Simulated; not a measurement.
A crystal relaxed with r2SCAN in a plane-wave code has space group R3m:H (No. 160) and a = 3.003 Å, c = 17.340 Å.

```
atom  site       x       y       z
  Xx    3a  0.0000  0.0000  0.1930
  Xx    3a  0.6667  0.3333  0.0266
   O    3a  0.0000  0.0000  0.0281
   O    3a  0.3333  0.6667  0.2488
   O    3a  0.6667  0.3333  0.1398
```

With r2SCAN the gap is 5.07 eV and direct, at Γ. The HSE06 gap is direct at Γ: 6.04 eV. Meshes: r2SCAN 10×10×10, HSE06 6×6×6. r2SCAN's ε∞ is 3.1 along x and y, 3.0 along z.

Task: Which element is Xx?
A. Tl
B. In
C. Al
D. B

Result: C. Xx is Al: Al2O3 (R3m) from a database structure. Around Al lie 6 O at 1.96–1.98 Å; around Al lie 5 O at 1.73–1.96 Å; around O lie 3 Al at 1.73 Å; around O lie 4 Al at 1.93–1.98 Å; around O lie 4 Al at 1.96 Å.

Calculated for a static, non-magnetic cell.

Timing: 7 timed runs behind this (inputs of 5 atoms) needed 1.6 to 55 s of wall time each (median 8.7 s), on 4 threads of Intel Xeon 6975P-C (Granite Rapids). The hosts were shared with other jobs. The program was a development build.
